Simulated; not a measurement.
# Hf2Ni: computed properties

The calculation used DFT PBEsol, scalar-relativistic, plane waves, PAW.

Settings: cutoff 420 eV, Γ-centred mesh 10×10×10 on the computed 6-atom cell, Gaussian smearing of 0.10 eV; no spin polarisation.

The structure is relaxed at this level of theory with its symmetry kept. Whether it is the stable form of this composition wasn't checked.

```
CELL_PARAMETERS angstrom
-3.17389 3.17389 2.57115
3.17389 -3.17389 2.57115
3.17389 3.17389 -2.57115
ATOMIC_POSITIONS crystal
Hf 0.66378 0.16378 0.82757
Hf 0.16378 0.33622 0.50000
Hf 0.33622 0.83622 0.17243
Hf 0.83622 0.66378 0.50000
Ni 0.25000 0.25000 0.00000
Ni 0.75000 0.75000 0.00000
```

Question: Formation energy from the elements' standard states (uncorrected)?

Answer: -0.349 eV/atom.

Question: Density of states at the Fermi level?

Answer: 3.93 states/eV per cell.

Question: Löwdin character within 0.5 eV of the Fermi level?

Answer: Hf 5d 73 %, Ni 3d 13 %, unprojected 6 %.

Question: Bader charges (e)?

Answer: Hf (4 in the cell) 0.66, Ni (2 in the cell) -1.33.

Spin-orbit coupling is left out, which matters for the bands of heavy elements. Spin polarisation was left out, and a magnetic state may lie lower.

A ferromagnetic start lost its moments in a first run, so spin was left out; other magnetic orders weren't tried.

Timing: 3 timed runs behind this took 17 s to 5.6 min of wall time each, on one thread of Arm Neoverse V1 (where recorded). Of these: PBEsol single point, 5.6 min. Launch command of the longest: `dft run input.yaml --threads 1 --pin off --max-ram 2560MiB --backend cpu --events-out ev --progress --plain --runs-dir out`. Some hosts were shared, so the times are rough. The program was a development build.
